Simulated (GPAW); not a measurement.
Runs of GPAW 26.7.0 on WS2 (Tungstenite). It takes space group P6_3/mmc (No. 194, hexagonal). The conventional cell has a = 3.180 Å, b = 3.180 Å, c = 12.500 Å, α = 90.00°, β = 90.00°, γ = 120.00°. W (site symmetry -6m2) has 6 S at 2.41 Å as nearest neighbours. Around S (site symmetry 3m) lie 3 W at 2.41 Å. 

| task | level | potentials or basis | spin | U | cell | k mesh | optimizer | fmax | max steps | band path | band points | mesh quality | gap on the mesh (eV) | pressure (GPa) | largest force (eV/Å) |
| --- | --- | --- | --- | --- | --- | --- | --- | --- | --- | --- | --- | --- | --- | --- | --- |
| single point | PBE | GPAW PAW data sets (gpaw-data 1.2.1), pw | off | - | atoms moved at random, drawn with an rms of 0.05 Å | 10 × 10 × 3 | - | - | - | - | - | not flagged | 1.11 | 5.3 | 1.37 |
| relaxation of cell and atoms | PBEsol+D4 | PAW data sets generated in the run's folder for this functional, pw | off | - | relaxed | 6 × 6 × 2 | FIRE | 0.02 eV/Å | 40 | - | - | coarse | (c) | 0.0 | - |
| band structure | PBE | PAW data sets generated in the run's folder for this functional, pw | off | - | as given | 6 × 6 × 2 | - | - | - | GMKGALHA,LM,KH | 60 | coarse | (a) | 2.3 | (b) |
| band structure | LDA | JTH PAW 2.0, LDA, pw | off | - | as given | 6 × 6 × 2 | - | - | - | GMKGALHA,LM,KH | 60 | coarse | 0.98 | -6.1 | 0.40 |
| band structure | C09-vdW | GPAW PAW data sets (gpaw-data 1.2.1), pw | SOC, no magnetisation | - | as given | 6 × 6 × 2 | - | - | - | GMKGALHA,LM,KH | 100 | coarse | 0.95 | - | 0.25 |

Alike in all rows: cutoff (eV) 600; smearing fermi-dirac 0.05 eV.

Estimate the missing entries.

(a) 1.05; (b) 0.15; (c) 0.78.

Caveats: spin-orbit coupling is left out, which moves the levels of the heavy elements (some runs); an odd mesh through Γ misses points on the zone boundary, where band edges often lie (some runs); the real-space grid changes only in steps as the cell moves (some runs); this functional lacks dispersion, which binds the layers, so the pressure and a relaxed spacing across them are unreliable (some runs); the program truncates these outside data sets (some runs); spin-orbit coupling was added after a scalar SCF, so levels and gaps hold it while energy, forces, pressure and moments don't (some runs); this program's spin-orbit splittings come out too wide for heavy elements (some runs).

A k mesh can miss the band edges, and rows without SOC leave out spin-orbit coupling on W.

Wall-clock times with 6 atoms in the input: PBE band structure, 2.9 min; LDA band structure, 3 min; C09-vdW band structure, 4.4 min; PBE single point, 10 min; PBEsol+D4 cell relaxation, 19 min. They ran on one thread of various AMD EPYC and Arm Neoverse processors. This isn't a like-for-like benchmark. The hosts were shared with other jobs, which can slow a run.
